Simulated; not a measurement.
Method: DFT r2SCAN, scalar-relativistic, plane waves, PAW. All cells share a 500 eV cutoff and Γ-centred k meshes spaced at most 0.3 Å⁻¹ (0.19 for metals, 2π included).

All energies are static (0 K, no zero-point motion). Only the structures computed here compete, so a lower one can exist. The k mesh leaves about 4 meV/atom of noise in metals. No dispersion correction is applied, so the spacing between layers, chains or molecules is poorly fixed, and with it the volume and density (Se P3_121, Se Cmce). No run is spin-polarised.

22 distinct structures were compared, and only named types are asked about.

**Question.** Which is lower for Se, the trigonal selenium or the black phosphorus structure, and by how much?

**Answer.** The trigonal selenium structure, by 295 meV/atom. It takes 29.3 Å³/atom against 32.0.

**Question.** Which is lower for Se, the trigonal selenium or the simple cubic structure, and by how much?

**Answer.** The trigonal selenium structure, by 255 meV/atom. It takes 29.3 Å³/atom against 22.3.

**Question.** Which is lower for Se, the black phosphorus or the simple cubic structure, and by how much?

**Answer.** The simple cubic structure, by 40 meV/atom. It takes 22.3 Å³/atom against 32.0.

Timing: 31 of the runs behind this (r2SCAN cell relaxation) took 12 s to 23 min of wall time each (median 2 min), on 1 to 4 threads of various AMD EPYC, Arm Neoverse and Intel Xeon processors (where recorded). Some hosts were shared with other jobs. The program was a development build.
